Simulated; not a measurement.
**ZrGeSe: how the free axis answers a strain**

ZrGeSe, P4/nmm, a = 3.681 Å, c = 8.268 Å. The structure is a COD entry; whether it is the stable form wasn't checked. The program: PBEsol, PAW, 420 eV, Γ-centred 10×10×4 mesh on 6 atoms, Gaussian smearing 0.10 eV; no spin polarisation. Series: biaxial strain in the a-b plane, c and atoms relaxed; x is the strain in per cent. y is the change of c in per cent of 8.268 Å.

| x (%) | y (%) |
| --- | --- |
| -4.5 | ? |
| -3.0 | 3.24 |
| -1.5 | 1.43 |
| 0.0 | 0.00 |
| 1.5 | -1.07 |
| 3.0 | -1.96 |
| 4.5 | -2.75 |

Q: Fit y = c1 x + c2 x² to the other rows, say what c1 measures, and predict the missing y.

A: Least squares on the rows shown. y = −0.8754 x + 0.06255 x². With no stress along c, c1 = −2C13/C33 = -0.875. With a term in x³ added, the coefficient of x becomes -0.8170, 7 % less, which shows how far this figure hangs on the form. At x = -4.5 the fit asked for gives 5.21 %. The run gave 6.15 %, so the fit is 0.94 % too low, 11 % of the span of the series, against an rms of 0.08 % on the fitted rows. The row lies outside the fitted range. With a term in x³ added, a fit to the same known rows predicts 5.64 %, which recovers part of the miss; the known rows don't hold the rest.

Wall time of the runs with 6 atoms in the input, where recorded: PBEsol single point, 23 s; PBEsol cell relaxation (6 runs), 2.1 to 2.9 min each. They ran on one thread of Arm Neoverse V1. Each time covers all that its run computed. The hosts were shared with other jobs. The program was a development build.
